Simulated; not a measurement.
Bands of ZrRh

```xyz
2
Lattice="3.2950 0.0000 0.0000 0.0000 3.2950 0.0000 0.0000 0.0000 3.2950" Properties=species:S:1:pos:R:3 pbc="T T T"
Zr    1.6475    1.6475    1.6475
Rh    0.0000    0.0000    0.0000
```

Atom numbers follow the list: Zr1, Rh2.

Conventional cell: a = 3.295 Å, b = 3.295 Å, c = 3.295 Å, α = 90.00°, β = 90.00°, γ = 90.00°. Zr (atom 1) has 8 Rh at 2.85 Å as nearest neighbours. Rh (atom 2) has 8 Zr at 2.85 Å as nearest neighbours.

The cell is COD entry 1523579, as deposited and not checked against the literature; nothing was relaxed.

Spin polarisation is left out, and whether a magnetic state lies lower isn't shown here.

These are results of an electronic-structure code, DFT, PBE, all-electron LAPW, Dirac equation with spin-orbit coupling, not measurements.

Sampling and basis: a Γ-centred 10×10×10 k mesh, Fermi–Dirac smearing of 0.03 eV, basis error target 0.25 meV/atom, no spin polarisation.

Points in fractions of the reciprocal vectors of this cell: Γ (0, 0, 0), X (0, 0.5, 0), M (0.5, 0.5, 0), R (0.5, 0.5, 0.5). The path joins them by straight lines in the order Γ–X–M–Γ–R–X–R–M; legs that retrace an earlier one aren't tabulated. Energies are in eV from the Fermi level.

Question: List the levels at Γ between -5 and 5 eV.

Answer: -4.98 (×4), -2.46 (×4), -2.24 (×2), 0.99 (×4), 3.98 (×4), 4.14 (×2).

Question: List the levels at M between -5 and 5 eV.

Answer: -4.89 (×2), -3.63 (×2), -3.53 (×2), -1.08 (×2), -0.35 (×2), 1.04 (×2), 1.05 (×2), 1.62 (×2), 3.88 (×2), 3.90 (×2), 4.46 (×2).

Question: List the levels at R between -5 and 5 eV.

Answer: -3.35 (×4), -3.27 (×2), -2.34 (×2), -2.17 (×4), -1.01 (×4), 4.61 (×4).

Question: What is the band gap?

Answer: none: bands cross the Fermi level, a metal.

The run behind this (2 atoms in its input) took 85 s on one thread (processor not recorded). The program was a development build.
